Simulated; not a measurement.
Write the native input for the program that does the following.

```yaml
Task: band structure
Functional: PBEsol
Potentials_or_basis: all-electron LAPW, relativistic spinors
Cutoff: 255 eV (chosen from the basis error)
Basis_error_allowed: 0.002 eV/atom
k_mesh: 6 × 6 × 3
Occupations: fermi-dirac, width 0.05 eV
Spin: spin-orbit coupling, no magnetisation
```

Crystal: GaP.

```xyz
4
Lattice="3.8417 0.0000 0.0000 -1.9209 3.3270 0.0000 0.0000 0.0000 6.3329" Properties=species:S:1:pos:R:3 pbc="T T T"
Ga    0.0000    2.2180    0.0003
Ga    1.9209    1.1090    3.1668
P     0.0000    2.2180    2.3682
P     1.9209    1.1090    5.5346
```

Measurements of this composition are mostly on another form, of space group No. 216.

One way to write it, as run:

input.yaml

```yaml
crystal:
  lattice:
    - [3.8417188846, 0.0, 0.0]
    - [-1.9208594423, 3.3270261483, 0.0]
    - [0.0, 0.0, 6.33293273]
  atoms:
    - { symbol: Ga, position: [0.3333333333, 0.6666666667, 5.449e-05] }
    - { symbol: Ga, position: [0.6666666667, 0.3333333333, 0.50005449] }
    - { symbol: P, position: [0.3333333333, 0.6666666667, 0.37394551] }
    - { symbol: P, position: [0.6666666667, 0.3333333333, 0.87394551] }
kpoints:
  mp_grid: { grid: [6, 6, 3] }
  band_path:
    path:
      - [0.0, 0.0, 0.0]
      - [0.5, 0.0, 0.0]
      - [0.3333333333, 0.3333333333, 0.0]
      - [0.0, 0.0, 0.0]
      - [0.0, 0.0, 0.5]
      - [0.5, 0.0, 0.5]
      - [0.3333333333, 0.3333333333, 0.5]
      - [0.0, 0.0, 0.5]
    npoints: 12
scf:
  occupations: { method: fermi_dirac, width: 0.05 }
hamiltonian:
  xc: pbesol
  pseudopotentials: { kind: all_electron, lapw: { basis_error: 0.002 } }
magnetization:
  noncollinear: true
  spin_orbit: true
output:
  forces: true
  stress: true
  eigenvalues: true
```

Potentials or basis: all-electron LAPW, relativistic spinors.

Run with:

```console
$ dft run input.yaml --threads 2 --pin off --max-ram 6144MiB --backend cpu --events-out ev --progress --plain --runs-dir out
```

Results of the run:

```yaml
Pressure: -0.6 GPa
Band_gap_on_the_k_mesh: 1.24 eV, direct
Band_gap_along_the_path: 1.24 eV, direct
```

Run time: 100 s on 2 threads of Intel(R) Xeon(R) Processor @ 2.70GHz, with other jobs on the host, peak memory 0.65 GiB.
